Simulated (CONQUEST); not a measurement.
Cu2O (Cuprite), 6 atoms in the cell. The typed cell holds 6 atoms: a = 4.260 Å, b = 4.260 Å, c = 4.260 Å, α = 90.00°, β = 90.00°, γ = 90.00°.  The cell isn't the ideal one: atoms moved at random, drawn with an rms of 0.05 Å.

```yaml
Program: CONQUEST 1.3
Task: single point
Functional: PBE
Potentials_or_basis: PseudoDojo NC PBE, DZP, grid cutoff 300 Ha
k_mesh: 5 × 5 × 5
Occupations: fermi-dirac, width 0.05 eV
Spin: no spin polarisation
Solver: diagonalisation
SCF_tolerance: 1e-06
```

Potentials or basis: PseudoDojo NC PBE, DZP, grid cutoff 300 Ha.

Launch:

```console
$ Conquest
```

Hardware: 1 thread of Intel(R) Xeon(R) Platinum 8488C (Sapphire Rapids), with other jobs on the host.

**Question.** How long does it take, and how much memory?

**Answer.** Run time: 3 min on 1 thread of Intel(R) Xeon(R) Platinum 8488C (Sapphire Rapids) (shared host), peak memory 2.5 GiB. Counts: scf iterations 11, k points 63, basis 102.
